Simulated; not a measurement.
# BaTiO3 (P4mm): settings compared

Aim: see how the results for BaTiO3 move with the level of theory and the settings. Levels: PBE+U, revPBE, PBE. Tasks: band structure, single point, equation of state.

All numbers are computed with an electronic-structure code; they aren't measurements. Logs are shortened: lines on timing, memory, paths and dates and some standing lists are left out, and cuts for length are marked.

## 1. The crystal as given

The structure is tetragonal, space group P4mm (No. 99). Conventional cell: a = 4.000 Å, b = 4.000 Å, c = 4.018 Å, α = 90.00°, β = 90.00°, γ = 90.00°. Ba (site symmetry 4mm) has 12 O at 2.79 to 2.88 Å as nearest neighbours. Ti (site symmetry 4mm) has 6 O at 1.89 to 2.13 Å as nearest neighbours. Around O (site symmetry 2mm) lie 2 Ti at 2.00 Å. Around O (site symmetry 4mm) lie 2 Ti at 1.89 to 2.13 Å.

## 2. Band structure, PBE+U

Contents of input.yaml:

```yaml
crystal:
  lattice:
    - [3.9998, 0.0, 0.0]
    - [0.0, 3.9998, 0.0]
    - [0.0, 0.0, 4.018]
  atoms:
    - { symbol: Ba, position: [0.0, 0.0, 0.0] }
    - { symbol: Ti, position: [0.5, 0.5, 0.49] }
    - { symbol: O, position: [0.0, 0.5, 0.517] }
    - { symbol: O, position: [0.5, 0.0, 0.517] }
    - { symbol: O, position: [0.5, 0.5, 0.019] }
hamiltonian:
  xc: pbe
  pseudopotentials: { kind: paw }
  hubbard: { sites: [{ species: Ti, l: d, u_eff: 5.0 }] }
kpoints:
  mp_grid: { grid: [7, 7, 7] }
  band_path:
    path:
      - [[0.0, 0.0, 0.0], [0.0, 0.5, 0.0], [0.5, 0.5, 0.0], [0.0, 0.0, 0.0], [0.0, 0.0, 0.5], [0.0, 0.5, 0.5], [0.5, 0.5, 0.5], [0.0, 0.0, 0.5]]
      - [[0.0, 0.5, 0.0], [0.0, 0.5, 0.5]]
      - [[0.5, 0.5, 0.0], [0.5, 0.5, 0.5]]
    npoints: 14
scf:
  occupations: { method: fermi_dirac, width: 0.05 }
  n_extra_bands: 12
output:
  forces: true
  stress: true
  eigenvalues: true
  fatbands: true
  write_density: true
  write_potential: true
  elf: true
  volumetric_format: npy
```

Potentials or basis: built-in PAW.

The run is started by

```
$ dft run input.yaml --threads 2 --pin off --max-ram 5120MiB --backend cpu --events-out ev --progress --plain --runs-dir out
```

The log of the run:

```text
Warning: RAYON_NUM_THREADS=2 ignored (pool sized by the plan → 2); use --threads N
Ba: projections on atomic orbitals take those of the free atom [Kr 4d10] 5s2 5p6 6s2, of charge +0.00 (hamiltonian.pseudopotentials.projection_atoms); the dataset's partial waves leave at most 9.7e-6 of an orbital's norm unspanned inside its sphere
Ti: projections on atomic orbitals take those of the free atom [Ne] 3s2 3p6 3d2 4s2, of charge +0.00 (hamiltonian.pseudopotentials.projection_atoms); the dataset's partial waves leave at most 4.1e-7 of an orbital's norm unspanned inside its sphere
O: projections on atomic orbitals take those of the free atom [He] 2s2 2p4, of charge +0.00 (hamiltonian.pseudopotentials.projection_atoms); the dataset's partial waves leave at most 1.9e-8 of an orbital's norm unspanned inside its sphere
scf.n_extra_bands = 12 over 20 filled bands (N_el = 40.0): the run solves 32 bands
Engine: dft, aarch64-unknown-linux-gnu
Pseudopotentials: kind: paw
Pseudopotential: Ba, paw, valence charge 10, recommended cutoff 420 eV (normal), Ba.paw
Pseudopotential: Ti, paw, valence charge 12, recommended cutoff 420 eV (normal), Ti.paw
Pseudopotential: O, paw, valence charge 6, recommended cutoff 420 eV (normal), O.paw
Functional definition: PBE
  parameter kappa = 0.804
  parameter beta = 0.06672455060314922
  exchange = pbe_x(kappa = kappa, mu = beta*pi^2/3)
  correlation = pbe_c(beta = beta)
Crystal: 5 atoms, lattice volume = 64.282 Å³
Basis set: ecut = 420 eV, 1237 PW (Γ), exchange–correlation on 54×54×54 points (8 copies of the dense FFT grid, shifted against one another)
Bands: 32, of which v1, the nominal top of the filled ones, is band 20 counted from 1 (19 counted from 0)
Symmetry: 8 space group operations
Space group: P4mm (ITA 99), of the structure as read, at distance tolerance 4.0e-5 Å
k-points: 40 of 343 (time reversal used)
Non-local potential: Ba, projectors of the file, l = 0: 3, l = 1: 2, l = 2: 2, l = 3: 2
Non-local potential: Ti, projectors of the file, l = 0: 3, l = 1: 2, l = 2: 3, l = 3: 1
Non-local potential: O, projectors of the file, l = 0: 2, l = 1: 2, l = 2: 1
PAW form: soft (Blöchl's): semilocal exchange-correlation on the pseudo side does not see the compensation charge
PAW one-centre angular grid: Ba, 194 points (default); XC on 64 Gauss nodes
PAW one-centre angular grid: Ti, 590 points (default); XC on 64 Gauss nodes
PAW one-centre angular grid: O, 110 points (default); XC on 64 Gauss nodes
Initial density: superposition of atomic densities (chi_scale 0.1, normalization cell, long waves kept (reshape's long-wave potential 0.00 eV rms))
Initial wavefunctions: pseudopotential atomic-orbital guess
Functional: x = pbe(κ = 0.804, μ = 0.2195149727645171), c = pbe(β = 0.06672455060314922)
SCF iter   1: F=—  HF=-10156.139308 eV  |F-HF|=—  |Δ(HF+E_count)|=         —  Δρ=6.40e-2  dr2=3.96e0  ethr=3.10e-3  ⟨swp⟩=7.9  Hψ=7493  notcnv=0  defer=18
preconditioner: auto → Resta (q_TF=auto, 2.521 Å⁻¹)  ε∞=4.4  [insulator: Δε(μ)=3.835 eV  Ē_g=13.832 eV  σ=0.050 eV  W_gap=1.00  n_scr=18 (ndim 8)  ℏωp=25.4 eV  f_vac=0.000  D(μ)=0.00/eV (n_scr^D=0)  ε∞_Penn≈4.4]
SCF iter   2: F=—  HF=-10155.342825 eV  |F-HF|=—  |Δ(HF+E_count)|=   7.96e-1  Δρ=3.42e-2  dr2=6.51e-1  ethr=3.10e-3  ⟨swp⟩=3.1  Hψ=2796  notcnv=0  defer=258
SCF iter   3: F=—  HF=-10155.269888 eV  |F-HF|=—  |Δ(HF+E_count)|=   7.29e-2  Δρ=1.48e-2  dr2=1.75e-1  ethr=1.63e-3  ⟨swp⟩=2.4  Hψ=1672  notcnv=0  defer=258
SCF iter   4: F=—  HF=-10155.268476 eV  |F-HF|=—  |Δ(HF+E_count)|=   1.41e-3  Δρ=7.29e-3  dr2=2.87e-2  ethr=4.37e-4  ⟨swp⟩=2.6  Hψ=1769  notcnv=0  defer=258
SCF iter   5: F=—  HF=-10155.270139 eV  |F-HF|=—  |Δ(HF+E_count)|=   1.66e-3  Δρ=1.70e-3  dr2=1.82e-3  ethr=7.18e-5  ⟨swp⟩=2.6  Hψ=2350  notcnv=0  defer=260
SCF iter   6: F=—  HF=-10155.270684 eV  |F-HF|=—  |Δ(HF+E_count)|=   5.45e-4  Δρ=6.07e-4  dr2=2.09e-4  ethr=4.55e-6  ⟨swp⟩=2.6  Hψ=1910  notcnv=0  defer=260
SCF iter   7: F=—  HF=-10155.270709 eV  |F-HF|=—  |Δ(HF+E_count)|=   2.52e-5  Δρ=2.85e-4  dr2=5.12e-5  ethr=5.22e-7  ⟨swp⟩=2.0  Hψ=1617  notcnv=0  defer=260
SCF iter   8: F=—  HF=-10155.270708 eV  |F-HF|=—  |Δ(HF+E_count)|=   9.06e-7  Δρ=5.46e-5  dr2=1.45e-6  ethr=1.28e-7  ⟨swp⟩=2.1  Hψ=1634  notcnv=0  defer=260
SCF iter   9: F=—  HF=-10155.270709 eV  |F-HF|=—  |Δ(HF+E_count)|=   1.53e-6  Δρ=1.57e-5  dr2=2.31e-7  ethr=3.63e-9  ⟨swp⟩=2.1  Hψ=1789  notcnv=0  defer=260
SCF iter  10: F=-10155.270709 eV  HF=-10155.270709 eV  |F-HF|=3.92e-9  |Δ(HF+E_count)|=   5.61e-8  Δρ=2.30e-6  dr2=4.09e-9  ethr=2.50e-10  ⟨swp⟩=16.1  Hψ=10455  notcnv=0
SCF 1 converged in 10 iterations: F = -10155.270709 eV  dr2 = 4.09e-9
NSCF: frozen V_eff on 129 k-points
SCF converged after 10 iterations
Free energy (F): -10155.270709 eV
Harris-Foulkes:  -10155.270709 eV  (|F-HF|=3.92e-9)
Internal energy: -10155.270709 eV  (E = F + TS)
E sigma→0 (E₀):  -10155.270709 eV
Fermi energy:    11.755048 eV
--- Per-component energies (eV) ---
  E_band       = -144.419389
  E_kinetic    = 970.225687
  E_local      = -2093.653700  (includes V_loc(G=0)·N_el)
  E_nonlocal   = 201.717312
  E_hartree    = 814.320595
  E_xc         = -492.006480
  E_vxc        = -546.825800  (∫ρ·V_xc dr)
  E_hubbard    = 4.125310  (on-site DFT+U / exact-exchange correction)
  E_vhub       = 2.888208  (the Hubbard potential's part of the band-sum identity)
  E_paw        = -6743.628960  (= ΣΔE_a)
  E_vpaw       = -307.418425  (= ΣTr[D̂ρ^β])
  E_aug_tail   = 0.007464  (compensation charges beyond the density's cutoff)
  E_ewald      = -2816.377938
  E_smearing   = -0.000000  (= −TS)
  E_closure    = -0.000000  (closes the sum)
  Σ components = -10155.270709   (vs F -10155.270709, Δ=0.00e0)
--- Forces (eV/Å), atoms counted from 1 ---
  atom   1  Ba     0.00000000     0.00000000     0.02468847
  atom   2  Ti     0.00000000     0.00000000     0.16940951
  atom   3  O     -0.00000000    -0.00000000    -0.12321751
  atom   4  O     -0.00000000     0.00000000    -0.12321751
  atom   5  O      0.00000000     0.00000000     0.05232352
  max |Σ_I F_I| component: 1.35e-5 eV/Å
--- Stress (GPa, compression-positive) ---
        3.771693       0.000000       0.000000
        0.000000       3.771693       0.000000
        0.000000       0.000000       4.700680
  P = ⅓ Tr σ = 4.0814 GPa (40.814 kbar)
--- Band table (eV; the first three rows and the last of 40) ---
  k-point 0: bands = ["-47.4108", "-23.5926", "-23.5665", "-23.5665", "-14.2250", "-6.4292", "-5.6465", "-5.5841", "0.5737", "0.5737", "0.5756", "8.0475", "8.0661", "8.0661", "9.2789", "9.2789", "9.3479", "10.1996", "10.2447", "10.2447", "12.9710", "13.1002", "13.1002", "14.2215", "14.3069", "15.5800", "15.6548", "17.7728", "18.9475", "18.9475", "18.9633", "21.5513"]
  k-point 1: bands = ["-47.4107", "-23.6001", "-23.5662", "-23.5662", "-14.2034", "-6.4318", "-5.6552", "-5.5791", "0.6078", "0.6078", "0.6581", "7.7096", "8.0134", "8.0134", "9.1175", "9.1175", "9.1844", "9.7766", "10.1485", "10.1485", "12.9909", "13.3729", "13.3729", "14.2292", "14.7985", "15.9327", "16.0215", "18.2626", "18.9152", "19.1757", "19.1757", "21.5387"]
  k-point 2: bands = ["-47.4101", "-23.6172", "-23.5654", "-23.5654", "-14.1540", "-6.4888", "-5.6142", "-5.5678", "0.6869", "0.6869", "0.8411", "6.9988", "7.8447", "7.8447", "8.8587", "8.8711", "8.8711", "9.0765", "9.9457", "9.9457", "13.0365", "13.9305", "13.9305", "14.2422", "15.6330", "16.7494", "16.9470", "18.8053", "19.5258", "19.6874", "19.6874", "21.4228"]
  k-point 39: bands = ["-47.4088", "-23.6265", "-23.6022", "-23.6021", "-13.9658", "-5.6488", "-5.5463", "-5.5093", "-0.0243", "-0.0135", "0.0907", "5.9273", "6.7412", "6.7734", "8.1224", "8.2888", "8.3156", "10.3039", "10.3333", "10.4293", "14.8061", "14.8097", "14.8375", "17.1329", "17.3772", "17.5126", "17.8104", "18.0261", "20.3519", "20.3730", "21.1542", "21.4377"]
Occupation matrices written to <dir>
```

Wall time 37 s (2 threads of Arm Neoverse N1, shared host); peak memory 0.52 GiB.

Results:

```
Free energy             : -10155.2707 eV
Pressure                : 4.1 GPa
Largest force           : 0.169 eV/Å
Band gap on the k mesh  : 2.54 eV, indirect (least direct gap 2.73 eV)
Band gap along the path : 2.44 eV, indirect (least direct gap 2.73 eV)
```

Forces in eV/Å, atoms in the order of the input:
```
Ba   0.000  0.000  0.025
Ti   0.000  0.000  0.169
O    0.000  0.000 -0.123
O    0.000  0.000 -0.123
O    0.000  0.000  0.052
```

Stress tensor (GPa, compression positive):
```
3.77 0.00 0.00
0.00 3.77 0.00
0.00 0.00 4.70
```

Levels at the corners of the path, in eV from the valence-band top:
```tsv
point	band 18	band 19	band 20	band 21	band 22	band 23
Γ	-0.33	-0.28	-0.28	2.44	2.57	2.57
X	-1.61	-0.96	-0.90	2.67	3.78	3.85
M	-0.96	-0.96	-0.05	3.86	3.86	4.16
Γ	-0.33	-0.28	-0.28	2.44	2.57	2.57
Z	-1.77	-0.76	-0.76	2.55	3.73	3.88
R	-0.90	-0.88	-0.13	3.87	3.89	4.12
A	-0.09	-0.09	0.00	4.36	4.36	4.39
Z	-1.77	-0.76	-0.76	2.55	3.73	3.88
X	-1.61	-0.96	-0.90	2.67	3.78	3.85
R	-0.90	-0.88	-0.13	3.87	3.89	4.12
M	-0.96	-0.96	-0.05	3.86	3.86	4.16
A	-0.09	-0.09	0.00	4.36	4.36	4.39
```

Eigenvalues of the final occupation matrices:
| site | spin | trace | eigenvalues |
| --- | --- | --- | --- |
| site 1 | 1 | 1.07 | 0.16 0.17 0.17 0.29 0.29 |

Caveat: the k mesh misses the band edges, so the gap on the mesh is wider than the one along the path; the pressure holds a Pulay correction of +0.5 GPa for the finite cutoff; spin-orbit coupling is left out, which moves the levels of the heavy elements.

## 3. Single point, revPBE, 12.08 Å³/atom (volume scaled by 0.94)

Contents of input.yaml:

```yaml
crystal:
  lattice:
    - [3.9181485176, 0.0, 0.0]
    - [0.0, 3.9181485176, 0.0]
    - [0.0, 0.0, 3.9359769848]
  atoms:
    - { symbol: Ba, position: [0.0, 0.0, 0.0] }
    - { symbol: Ti, position: [0.5, 0.5, 0.49] }
    - { symbol: O, position: [0.0, 0.5, 0.517] }
    - { symbol: O, position: [0.5, 0.0, 0.517] }
    - { symbol: O, position: [0.5, 0.5, 0.019] }
hamiltonian:
  xc: revpbe
  pseudopotentials: { kind: paw }
kpoints:
  mp_grid: { grid: [7, 7, 7] }
scf:
  occupations: { method: fermi_dirac, width: 0.05 }
output:
  forces: true
  stress: true
  eigenvalues: true
```

Potentials or basis: built-in PAW.

The run is started by

```
$ dft run input.yaml --threads 2 --pin off --max-ram 5120MiB --backend cpu --events-out ev --progress --plain --runs-dir out
```

Run time: 5.5 s. Hardware: 2 threads of Arm Neoverse N1, shared host; peak memory 0.39 GiB.

The run converged. Its results:

* Free energy: -10172.8099 eV
* Pressure: 18.0 GPa
* Largest force: 0.163 eV/Å
* Band gap on the k mesh: 2.10 eV, indirect (least direct gap 2.19 eV)

Caveat: odd divisions of the mesh miss points on the zone boundary, where band edges often lie, so the gap on the mesh can be too wide; the pressure holds a Pulay correction of +0.5 GPa for the finite cutoff; spin-orbit coupling is left out, which moves the levels of the heavy elements; the PAW data sets come from PBE, with cores solved anew for the run's functional, which leaves a small shift of forces and pressure.

(Part 1 of 2 ends here.)
